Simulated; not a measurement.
## Structures of CsGeI3: which is lowest?

Plane-wave DFT with scalar-relativistic PAW potentials, cutoff 420 eV, Γ-centred meshes chosen by cell and gap, Gaussian smearing with energies taken to zero width. Every cell was relaxed (cell and atoms) in a run of its own, within the symmetry of its start. Functional: PBE.

Relaxed structures (starts from databases or built by putting these elements on another compound's sites):
A. R3m, 5 atoms in the computed cell, a = 8.513 Å, c = 10.973 Å; sites (symmetry × multiplicity) Cs 3m × 3, Ge 3m × 3, I .m × 9; start: database
B. Pm-3m, 5 atoms in the computed cell, a = 5.997 Å; sites (symmetry × multiplicity) Cs m-3m × 1, Ge m-3m × 1, I 4/mm.m × 3; start: built
C. P4mm, 5 atoms in the computed cell, a = 5.988 Å, c = 6.194 Å; sites (symmetry × multiplicity) Cs 4mm × 1, Ge 4mm × 1, I 2mm. × 2 + 4mm × 1; start: built

Problem. Rank them by energy. Could pressure change the order?

Solution.
| structure | group | E − E(lowest) (meV/atom) | V (Å³/atom) | gap on mesh (eV) |
| --- | --- | --- | --- | --- |
| A | R3m | 0.0 | 45.91 | 1.11 |
| C | P4mm | 8.3 | 44.42 | 0.88 |
| B | Pm-3m | 15.7 | 43.13 | 0.64 |

A is lowest, 8 meV/atom under C. C is denser by 1.49 Å³/atom, so pressure favours it: ΔE/ΔV, with ΔE in eV and 1 eV/Å³ = 160.2 GPa, gives about 0.9 GPa for equal enthalpy if both cells were rigid, a rough figure since the two compress differently. Other structures may lie lower than all of these, and vibrations aren't counted.

Spin-orbit coupling is left out, which matters for the bands of heavy elements.

Run times: 3 timed runs behind this (PBE cell relaxation; inputs of 5 atoms) took 49 to 79 s of wall time each, on one thread of Arm Neoverse V1 or Arm Neoverse V2 (where recorded). Launch command of the longest: `dft run input.yaml --threads 1 --pin off --max-ram 2560MiB --backend cpu --events-out ev --progress --plain --runs-dir out`. Some hosts were shared, and the program was a development build.
